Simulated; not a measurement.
Response of TeRh to small distortions

```
CELL_PARAMETERS angstrom
3.99000 0.00000 0.00000
-1.99500 3.45544 0.00000
0.00000 0.00000 5.66000
ATOMIC_POSITIONS crystal
Te 0.33333 0.66667 0.25000
Te 0.66667 0.33333 0.75000
Rh 0.00000 0.00000 0.00000
Rh 0.00000 0.00000 0.50000
```

Atoms are numbered in the order listed.

The cell is COD entry 9008916, as deposited and not checked against the literature; nothing was relaxed.

Spin–orbit coupling is left out, though it moves levels of the heavy atoms by tenths of an eV or more.

These are results of DFT, PBEsol, all-electron LAPW, scalar-relativistic, not measurements.

The runs use a Γ-centred 10×10×6 k mesh, Fermi–Dirac smearing of 0.05 eV, basis error target 1 meV/atom, no spin polarisation.

The unchanged cell is at -0.21 GPa.

In a metal, stresses and small energies carry noise from the k mesh.

x, y and z are the Cartesian axes of the cell as listed; fractional coordinates follow a strain, and an engineering shear is twice the off-diagonal strain component.

(1) With this change (equal xy, yz and zx engineering shear strains of -2 %), what becomes of the energy and stress and forces?

With equal xy, yz and zx engineering shear strains of -1 %: energy change under 1 meV/atom; stress change (xx, yy, zz, yz, xz, xy) 0.05, 0.04, 0.03, 0.40, 0.40, 0.57 GPa, compression positive; change of the force on Te1 (-0.069, -0.001, -0.003) eV/Å.

With equal xy, yz and zx engineering shear strains of +1 %: energy change under 1 meV/atom; stress change (xx, yy, zz, yz, xz, xy) 0.05, 0.04, 0.03, -0.35, -0.35, -0.51 GPa, compression positive; change of the force on Te1 (0.061, -0.001, -0.003) eV/Å.

With equal xy, yz and zx engineering shear strains of +2 %: energy change +3 meV/atom; stress change (xx, yy, zz, yz, xz, xy) 0.18, 0.15, 0.13, -0.65, -0.66, -0.97 GPa, compression positive; change of the force on Te1 (0.116, -0.004, -0.013) eV/Å.

## Answers

(1) Energy change +3 meV/atom; stress change (xx, yy, zz, yz, xz, xy) 0.20, 0.15, 0.14, 0.87, 0.88, 1.19 GPa, compression positive; change of the force on Te1 (-0.146, -0.005, -0.014) eV/Å.

Cost: 5 timed runs behind this (inputs of 4 atoms) took 34 s to 7 min of wall time each (median 6.8 min), on one thread of AMD EPYC 9R45 (Zen 5) or Arm Neoverse V1. Launch command: `dft run input.yaml --threads 1 --pin off --max-ram 4096MiB --backend cpu --events-out ev --progress --plain --runs-dir out`. The hosts were shared with other jobs. The program was a development build.
